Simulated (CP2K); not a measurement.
Runs of CP2K 2026.2 on CuO. The typed cell holds 4 atoms: a = 2.993 Å, b = 2.993 Å, c = 5.184 Å, α = 73.22°, β = 73.22°, γ = 60.00°. The cell comes from a database or a generator and needn't be the stable form of this composition.

| task | level | potentials or basis | cell | k mesh | smearing | EPS_DEFAULT | k points reduced by the point group | NGRIDS | points a segment of the path (NPOINTS) | bands added on the path | gap on the mesh (eV) | pressure (GPa) | largest force (eV/Å) |
| --- | --- | --- | --- | --- | --- | --- | --- | --- | --- | --- | --- | --- | --- |
| band structure | PBE | POTENTIAL_UZH Cu GTH-PBE-q11, O GTH-PBE-q6; TZVP-MOLOPT-PBE-GTH basis | all O atoms moved 0.2 Å in one direction | 10 × 10 × 6 | fermi-dirac 0.05 eV | 1.0E-9 | yes | 5 | 8 | 6 | none | 8.6 | 1.32 |
| band structure | r2SCAN | POTENTIAL_UZH Cu GTH-SCAN-q11, O GTH-SCAN-q6; TZVP-MOLOPT-SCAN-GTH basis | all O atoms moved 0.2 Å in one direction | 10 × 10 × 6 | fermi-dirac 0.0259 eV | 1.0E-9 | yes | 4 | 6 | 4 | none | (a) | - |
| band structure | LDA | GTH_POTENTIALS Cu GTH-PADE-q11, O GTH-PADE-q6; TZVP-MOLOPT-PBE-GTH basis | all O atoms moved 0.2 Å in one direction | 10 × 10 × 6 | fermi-dirac 0.05 eV | 1.0E-9 | yes | 4 | 10 | 2 | none | -7.8 | (b) |
| single point | PBE | POTENTIAL_UZH Cu GTH-PBE-q11, O GTH-PBE-q6; TZVP-MOLOPT-PBE-GTH basis | all O atoms moved 0.2 Å in one direction | 10 × 10 × 6 | fermi-dirac 0.05 eV | 1.0E-10 | yes | 5 | - | - | none | 8.6 | 1.32 |
| relaxation of cell and atoms | PBEsol | POTENTIAL_UZH Cu GTH-PBE-q11, O GTH-PBE-q6; TZVP-MOLOPT-PBE-GTH basis | relaxed from: all O atoms moved 0.2 Å in one direction | 8 × 8 × 4 | fermi-dirac 0.05 eV | 1.0E-9 | - | 5 | - | - | none | 0.0 | 0.06 |
| band structure | PBEsol | POTENTIAL_UZH Cu GTH-PBE-q11, O GTH-PBE-q6; TZVP-MOLOPT-PBE-GTH basis | all O atoms moved 0.2 Å in one direction | 10 × 10 × 6 | fermi-dirac 0.05 eV | 1.0E-10 | yes | 4 | 10 | 6 | none | 0.2 | 1.27 |

Alike in all rows: no spin polarisation.

**Question.** Fill in the values left out.

**Answer.** (a) 0.5; (b) 1.16.

Caveats: the basis of atomic orbitals isn't converged, which shifts pressures, moduli and gaps; the run has no spin polarisation; semilocal functionals often make such compounds metallic where correlation or magnetic order opens a gap, which also shifts bond lengths; forces of over 1 eV/Å show positions far from the minimum, so gaps and moduli don't describe the material at rest (some runs); the potentials were made for another functional, which shifts forces and pressure (some runs); the forces don't sum to zero, a sign of grid noise (some runs).

A gap of «none» marks a metal or a gap under the smearing width.

Wall times with 4 atoms in the input: PBE band structure, 2.4 min; PBE single point, 2.6 min; LDA band structure, 2.6 min; PBEsol band structure, 2.8 min; r2SCAN band structure, 4.6 min; PBEsol cell relaxation, 18 min. They ran on 2 MPI ranks of Arm Neoverse V1 or Arm Neoverse V2. Launch command of the longest: `OMP_NUM_THREADS=1 mpirun -n 2 cp2k.psmp -i cuo_vcrelax.inp -o cuo_vcrelax.out`. This isn't a like-for-like benchmark. The hosts were shared, so the times are rough.
